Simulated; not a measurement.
Calculated with an electronic-structure code: CuWO4, relaxation

Launch command:

```bash
dft run input.yaml --threads 2 --pin off --max-ram 4096MiB --backend cpu --events-out ev --progress --plain --runs-dir out
```

The input file (plane waves):

```yaml
crystal:
  lattice:
    - [4.7253488, 0.0, 0.0]
    - [0.73362345, 5.81543096, 0.0]
    - [-0.21125561, -0.12596246, 4.89582469]
  atoms:
    - { symbol: W, position: [0.02117, 0.17347, 0.25421], spin: 1.0 }
    - { symbol: W, position: [0.97883, 0.82653, 0.74579], spin: -1.0 }
    - { symbol: Cu, position: [0.4953, 0.6601, 0.2453], spin: 1.0 }
    - { symbol: Cu, position: [0.5047, 0.3399, 0.7547], spin: -1.0 }
    - { symbol: O, position: [0.249, 0.3519, 0.4239] }
    - { symbol: O, position: [0.751, 0.6481, 0.5761] }
    - { symbol: O, position: [0.2162, 0.8811, 0.4276] }
    - { symbol: O, position: [0.7838, 0.1189, 0.5724] }
    - { symbol: O, position: [0.7362, 0.3801, 0.097] }
    - { symbol: O, position: [0.2638, 0.6199, 0.903] }
    - { symbol: O, position: [0.779, 0.9073, 0.0502] }
    - { symbol: O, position: [0.221, 0.0927, 0.9498] }
kpoints:
  mp_grid: { grid: [4, 3, 4], shift: [0.0, 0.0, 0.5] }
magnetization:
  spin_polarized: true
scf:
  occupations: { method: fermi_dirac }
  lower_state_search: "off"
hamiltonian:
  pseudopotentials: { kind: paw }
  xc: pbe
  hubbard:
    projectors: all-electron-ortho-atomic
    sites:
      - { species: Cu, l: d, u_eff: 5.01 }
      - { species: W, l: d, u_eff: 3.01 }
basis:
  ecutwfc: 420
  fft_grid_basis: typed
relax:
  max_steps: 80
  cell: { p_target: 0.0 }
  f_tol: 0.03
output:
  forces: true
  stress: true
  eigenvalues: true
  populations: true
  elf: true
  write_potential: true
  volumetric_format: npy
  dos:
    e_range: [-12, 8]
    de: 0.05
    projected: { site_lists: { Cu: [Cu], O: [O], W: [W] } }
  write_density: true
  bader: false
checkpoint:
  read: saved_state
```

Origin of the cell: a database entry, scaled a little.

The smearing width isn't typed, so it takes its default of 0.1 eV.

The saved state is a converged single point of the same cell, with its larger moments on Cu3 up, Cu4 down.

Steps («new basis» is an SCF on plane waves selected anew at the same cell):

```csv
step,ΔF (meV/atom),max force component (eV/Å),P (GPa),volume (Å³),SCF iterations,step was
1,0.0,0.487,5.56,134.54,10,accepted
2,-5.5,0.234,0.48,138.12,8,accepted
3,-6.6,0.094,-0.33,139.46,9,accepted
4,-7.0,0.064,-0.25,140.19,8,accepted
5,-6.8,0.167,-0.07,140.60,9,rejected
6,-7.2,0.018,-0.01,140.43,16,accepted
7,-7.2,0.077,-0.04,140.42,9,rejected
8,-7.2,0.026,-0.04,140.46,12,accepted
9,-7.2,0.008,0.01,140.47,7,accepted
10,-10.5,0.008,0.46,140.47,11,new basis
11,-10.4,0.027,0.23,141.47,7,accepted
12,-10.1,0.020,-0.22,142.23,8,accepted
13,-10.2,0.030,0.11,142.03,7,accepted
14,-10.2,0.004,0.00,142.05,6,accepted
15,-11.0,0.004,0.04,142.05,11,new basis
16,-10.9,0.004,0.01,142.37,8,accepted
17,-11.0,0.004,0.01,142.37,8,new basis
18,-10.9,0.002,-0.01,142.50,8,accepted
19,-11.0,0.002,0.00,142.50,6,new basis
```

The starting structure.

Space group P-1 (No. 2); the run's cell has a = 4.725 Å, b = 5.862 Å, c = 4.902 Å, α = 91.77°, β = 92.47°, γ = 82.81°. Shortest distances: O–W 1.76 Å, Cu–O 1.95 Å, O–O 2.44 Å, Cu–Cu 3.00 Å, W–W 3.18 Å, Cu–W 3.46 Å.

The relaxed structure.

Space group P-1 (No. 2); the run's cell has a = 4.859 Å, b = 6.050 Å, c = 4.938 Å, α = 92.83°, β = 94.10°, γ = 80.03°. Shortest distances: O–W 1.78 Å, Cu–O 1.96 Å, O–O 2.42 Å, Cu–Cu 3.02 Å, W–W 3.19 Å, Cu–W 3.48 Å.

```
CELL_PARAMETERS angstrom
4.85675 0.11916 -0.06301
0.90068 5.98271 -0.04631
-0.28559 -0.16527 4.92687
ATOMIC_POSITIONS crystal
W 0.02235 0.16824 0.25688
W 0.97765 0.83176 0.74312
Cu 0.49205 0.65466 0.24965
Cu 0.50795 0.34534 0.75035
O 0.24423 0.34137 0.43241
O 0.75577 0.65863 0.56759
O 0.20948 0.87804 0.43098
O 0.79052 0.12196 0.56902
O 0.73337 0.37833 0.09927
O 0.26663 0.62167 0.90073
O 0.78837 0.91761 0.04539
O 0.21163 0.08239 0.95461
```

```yaml
Free_energy_lowered_by: 11.0 meV/atom
Volume_change: 5.92 %
Final_pressure: 0.00 GPa
Relaxation_steps_listed: 19
Gap_on_the_mesh: 1.59 eV
Site_moments_at_the_end_small_spheres_which_read_low: Cu3 +0.7, Cu4 -0.7 μB
Total_moment: 0.00 μB
```

Caveats: no spin-orbit coupling, though heavy elements are present; the magnetic state was chosen at the start cell and may not be the lowest after relaxing.

The run took 650 s of wall time on 2 CPU thread(s) of a shared host, from a saved density.
